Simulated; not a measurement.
## Which way does YN + AlP ⇌ YP + AlN run?

Plane-wave DFT with scalar-relativistic PAW potentials, cutoff 420 eV, Γ-centred meshes chosen by cell and gap, Gaussian smearing with energies taken to zero width. Every cell was relaxed (cell and atoms) in a run of its own, within the symmetry of its start. Functional: PBEsol.

Total energies hold large constants for each element; a whole number of eV per atom of each element is taken off below, which cancels in a balanced reaction.

| compound | lowest structure computed | structures tried | V (Å³/atom) | gap on mesh (eV) | E (eV per formula unit, common shift removed) |
| --- | --- | --- | --- | --- | --- |
| YN | Fm-3m | 2 | 14.32 | 0.08 | -4.2416 |
| AlP | F-43m | 2 | 20.47 | 1.45 | -0.7345 |
| YP | Fm-3m | 3 | 21.99 | 0.00 | -3.4853 |
| AlN | P6_3mc | 3 | 10.46 | 4.09 | -2.9583 |

Problem. Work out the reaction energy at 0 K.

Solution. ΔE = E(YP) + E(AlN) − E(YN) − E(AlP) = -1.468 eV, or -142 kJ per mole of reaction (-367 meV/atom). The right side is lower: Y takes P and Al takes N. Pauling's electronegativities (Y 1.22, Al 1.61; N 3.04, P 2.19) would pair Y with N, the most ionic bond; the result goes the other way, so matching of sizes, lattice energies or covalent bonding outweigh it. All four are computed as solids; where they are solids at ordinary conditions entropy changes little. A lower structure that wasn't tried would shift the value, and mixed crystals may lie lower than either side.

Timing: 4 timed runs behind this (PBEsol cell relaxation; inputs of 2 to 4 atoms) took 1.2 to 10 s of wall time each, on 2 to 4 threads of various AMD EPYC, Arm Neoverse and Intel Xeon processors. Launch command of the longest: `dft run input.yaml --threads 2 --pin off --max-ram 5120MiB --backend cpu --events-out ev --progress --plain --runs-dir out`. The hosts were shared, and the program was a development build.
